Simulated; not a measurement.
## H₂O on several surfaces: where does it stick?

Plane-wave DFT, PBE+D3(BJ), scalar-relativistic PAW potentials, cutoff 420 eV, no spin-orbit coupling; no spin polarisation. One H₂O on the relaxed slab of each surface, relaxed from 2 to 3 starts; the lowest end is kept. E_ads counts from the clean slab and the free molecule, negative is bound, no zero-point or thermal terms.

| surface | area per molecule (Å²) | slab thickness (Å) |
| --- | --- | --- |
| GaN (P6_3mc)(100), top plane GaN closed with OH | 33 | 6.5 |
| C (Fd-3m)(110), top plane C | 36 | 6.3 |
| HfO₂ (P2_1/c)(001), top plane O | 27 | 9.7 |
| ZrN (Fm-3m)(111), top plane Zr | 36 | 6.6 |

Order the surfaces by binding, and say what becomes of the molecule.

```csv
surface,E_ads (eV),ends as,lowest atom over the slab (Å)
"HfO₂ (P2_1/c)(001), top plane O",-3.55,H + HO,0.52
"ZrN (Fm-3m)(111), top plane Zr",-0.90,one piece,2.33
"GaN (P6_3mc)(100), top plane GaN closed with OH",-0.66,one piece,0.54
"C (Fd-3m)(110), top plane C",-0.21,one piece,2.06
```

What does that mean for selective growth or etching at 500 K?

Where it stays in one piece the residence time is τ = 10⁻¹³ s × exp(−E_ads/k_BT): ZrN (Fm-3m)(111), top plane Zr 10^-4 s, GaN (P6_3mc)(100), top plane GaN closed with OH 10^-6 s, C (Fd-3m)(110), top plane C 10^-11 s. Where it came apart without a barrier in the relaxation, the energy is that of a reaction, and the way back is recombination. The spread of 3.34 eV between the strongest and the weakest surface is 78 k_BT, which favours HfO₂ (P2_1/c)(001), top plane O. Selectivity in a process also hangs on barriers, coverage, defects and the groups that really cover the surface; few starts were tried, so lower ends can exist.

Spin-orbit coupling, left out, matters for the members with heavy elements. The ideal cut has dangling bonds and almost no gap in C (Fd-3m)(110), top plane C, HfO₂ (P2_1/c)(001), top plane O; real faces reconstruct or are closed and bind more weakly. Slabs are thin, meshes coarse (errors of a tenth or two of an eV), and their faces ideal or simply closed, not reconstructed as in a reactor.

Cost: about 720 core-minutes for the runs cited, on AMD EPYC (Zen 3), Arm Neoverse V2, Intel Xeon Platinum 8375C (Ice Lake) and other processors (shared hosts).